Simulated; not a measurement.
Input and command of a calculation (plane waves; scalar-relativistic PAW potentials unless the input names others):

```yaml
crystal:
  lattice:
    - [4.3044884345, 0.0, 0.0]
    - [0.0, 6.0874659232, 0.0]
    - [0.0, 0.0, 25.4567326518]
  atoms:
    - { symbol: In, position: [0.5, 0.5, 0.3338998809] }
    - { symbol: As, position: [0.0, 0.25, 0.3338998809] }
    - { symbol: In, position: [0.0, 0.0, 0.4184450677] }
    - { symbol: As, position: [0.5, 0.75, 0.4184450677] }
    - { symbol: In, position: [0.5, 0.504462075, 0.5077891611] }
    - { symbol: As, position: [0.0, 0.2526727323, 0.5024551175] }
    - { symbol: In, position: [0.0, -0.0233285714, 0.5826347358] }
    - { symbol: As, position: [0.5, 0.712497761, 0.6005212157] }
    - { symbol: Cl, position: [0.5, 0.2504345677, 0.6221637776] }
basis:
  ecutwfc: "300 eV"
kpoints:
  mp_grid: { grid: [7, 5, 1] }
hamiltonian:
  xc: pbesol
scf:
  occupations: { method: gaussian, width: 0.1 }
output:
  forces: true
  eigenvalues: true
efield:
  axis: 3
  dipole_correction: true
  ramp_width: 0.04
```

```bash
dft run input.yaml --threads 2 --pin off --max-ram 5120MiB --backend cpu --events-out ev --progress --plain --runs-dir out
```

Abridged log:
```
Warning: basis.ecutwfc = 300 eV is below the records' recommended 420 eV, and the density's cutoff is lower with it unless basis.ecutrho_ratio is high enough to keep the records' density cutoff: compare with a run at a higher cutoff
Pseudopotentials: kind: paw
Pseudopotential: In, paw, valence charge 13, recommended cutoff 420 eV (normal)
Pseudopotential: As, paw, valence charge 15, recommended cutoff 420 eV (normal)
Pseudopotential: Cl, paw, valence charge 7, recommended cutoff 420 eV (normal)
Functional definition: PBEsol
Crystal: 9 atoms, lattice volume = 667.054 Å³
Basis set: ecut = 300 eV, 7855 PW (Γ), exchange–correlation on 50×72×288 points (8 copies of the dense FFT grid, shifted against one another)
Bands: 72, of which v1, the nominal top of the filled ones, is band 60 counted from 1 (59 counted from 0)
Symmetry: 2 space group operations
Space group: Pm (ITA 6), of the structure as read, at distance tolerance 8.7e-5 Å
k-points: 12 of 35 (time reversal used)
Initial density: superposition of atomic densities (neutral atoms: chi_scale 0, normalization atom), corrected by the library's trained network
Initial wavefunctions: pseudopotential atomic-orbital guess
Functional: x = pbesol(κ = 0.804, μ = 0.12345679), c = pbesol(β = 0.046)
SCF iter   1: F=—  HF=-42413.997340 eV  |F-HF|=—  |Δ(HF+E_count)|=         —  Δρ=3.99e-3  dr2=3.45e-1  ethr=1.77e-3  p=-0.113 e·Å  D=-3.08e-2 V/Å  ΔV_dip=0.78 eV  dr2_dipole=8.80e-2  V_vac-E_F(+/−)=5.25/4.47 eV  ⟨swp⟩=7.9  Hψ=3584  notcnv=0  defer=6
efield: sawtooth ramp at fractional position 0.9580 (placed from the atoms, in the widest stretch of the axis that holds none; the zero of the levels goes with the place), width 0.0400; the density the first Hamiltonian is built on has a dipole p = -0.113 e·Å; the dipole correction subtracts the counter field D = -3.08e-2 V/Å, which shifts the + side's vacuum level by +0.78 eV against the − side's; the planar-averaged density in the ramp window peaks in size at 1.6e-6 e/Å³
SCF iter   2: F=—  HF=-42413.985124 eV  |F-HF|=—  |Δ(HF+E_count)|=   1.22e-2  Δρ=3.13e-3  dr2=3.94e-1  ethr=2.90e-4  p=-0.087 e·Å  D=-2.37e-2 V/Å  ΔV_dip=0.60 eV  dr2_dipole=1.31e-1  V_vac-E_F(+/−)=5.29/4.69 eV  ⟨swp⟩=2.0  Hψ=1783  notcnv=0  defer=77
SCF iter   3: F=—  HF=-42413.941781 eV  |F-HF|=—  |Δ(HF+E_count)|=   4.33e-2  Δρ=5.45e-4  dr2=1.74e-2  ethr=2.90e-4  p=-0.118 e·Å  D=-3.19e-2 V/Å  ΔV_dip=0.81 eV  dr2_dipole=5.89e-3  V_vac-E_F(+/−)=5.38/4.57 eV  ⟨swp⟩=3.0  Hψ=1574  notcnv=0  defer=77
SCF iter   4: F=—  HF=-42413.940946 eV  |F-HF|=—  |Δ(HF+E_count)|=   8.35e-4  Δρ=2.42e-4  dr2=2.16e-3  ethr=1.46e-5  p=-0.114 e·Å  D=-3.11e-2 V/Å  ΔV_dip=0.79 eV  dr2_dipole=7.48e-4  V_vac-E_F(+/−)=5.37/4.57 eV  ⟨swp⟩=1.1  Hψ=966  notcnv=0  defer=67
SCF iter   5: F=—  HF=-42413.940746 eV  |F-HF|=—  |Δ(HF+E_count)|=   2.00e-4  Δρ=6.37e-5  dr2=1.27e-4  ethr=1.82e-6  p=-0.113 e·Å  D=-3.06e-2 V/Å  ΔV_dip=0.78 eV  dr2_dipole=6.21e-6  V_vac-E_F(+/−)=5.37/4.59 eV  ⟨swp⟩=3.0  Hψ=1458  notcnv=0  defer=67
SCF iter   6: F=—  HF=-42413.940736 eV  |F-HF|=—  |Δ(HF+E_count)|=   1.05e-5  Δρ=1.68e-5  dr2=5.14e-6  ethr=1.07e-7  p=-0.113 e·Å  D=-3.06e-2 V/Å  ΔV_dip=0.78 eV  dr2_dipole=7.10e-7  V_vac-E_F(+/−)=5.37/4.59 eV  ⟨swp⟩=2.0  Hψ=1257  notcnv=0  defer=67
SCF iter   7: F=—  HF=-42413.940735 eV  |F-HF|=—  |Δ(HF+E_count)|=   1.10e-6  Δρ=5.44e-6  dr2=2.80e-7  ethr=4.32e-9  p=-0.113 e·Å  D=-3.05e-2 V/Å  ΔV_dip=0.78 eV  dr2_dipole=1.20e-8  V_vac-E_F(+/−)=5.37/4.59 eV  ⟨swp⟩=2.0  Hψ=1279  notcnv=0  defer=67
SCF iter   8: F=-42413.940735 eV  HF=-42413.940735 eV  |F-HF|=2.43e-8  |Δ(HF+E_count)|=   7.57e-7  Δρ=1.86e-6  dr2=3.80e-8  ethr=8.40e-11  p=-0.113 e·Å  D=-3.05e-2 V/Å  ΔV_dip=0.78 eV  dr2_dipole=1.28e-9  V_vac-E_F(+/−)=5.37/4.59 eV  ⟨swp⟩=14.0  Hψ=3759  notcnv=0
SCF 1 converged in 8 iterations: F = -42413.940735 eV  dr2 = 3.80e-8
SCF converged after 8 iterations
Free energy (F): -42413.940735 eV
Harris-Foulkes:  -42413.940735 eV  (|F-HF|=2.43e-8)
Internal energy: -42413.929144 eV  (E = F + TS)
E sigma→0 (E₀):  -42413.934940 eV
Entropy (-TS):   -0.011591 eV (-1.288 meV/atom)
Fermi energy:    -0.479192 eV
Dipole field:    D = -0.030552 V/Å  (p = -0.112624 e·Å, saw-weighted, corrected)
Work function:   Φ+ = 5.3683 eV   Φ− = 4.5905 eV
Levels:          The Fermi level and band energies are counted from a zero that moves with the ramp; work functions are not
--- Forces (eV/Å), atoms counted from 1 ---
  atom   1  In     0.00000000    -0.85422119     1.01733889
  atom   2  As     0.00000000     0.21940432    -1.09771854
  atom   3  In     0.00000000     0.32865803     0.11194729
  atom   4  As     0.00000000     0.30688167    -0.04969667
  atom   5  In     0.00000000     0.02205042    -0.01227266
  atom   6  As     0.00000000    -0.02081938    -0.01743429
  atom   7  In     0.00000000     0.02451700     0.02636546
  atom   8  As     0.00000000    -0.00818187     0.02231256
  atom   9  Cl     0.00000000    -0.01830367    -0.00089011
```

Apart from outputs, empty bands and the relaxation, which only the reference makes, the input differs from a reference run on usual settings in basis.ecutwfc: 420 → "300 eV". The reference, at the same geometry, ended its own course with largest force 1.346 eV/Å (on an atom or along a direction that it held fixed), no gap on the mesh. This run converged in 8 SCF iterations with an energy at zero smearing 60.86 meV/atom above the reference's, largest force 1.328 eV/Å, no gap on the mesh. Its cutoff is looser than usual, and the result moved.

It took 7.1 s on 2 threads of Intel(R) Xeon(R) 6975P-C (Granite Rapids) (shared host), peak memory 0.78 GiB.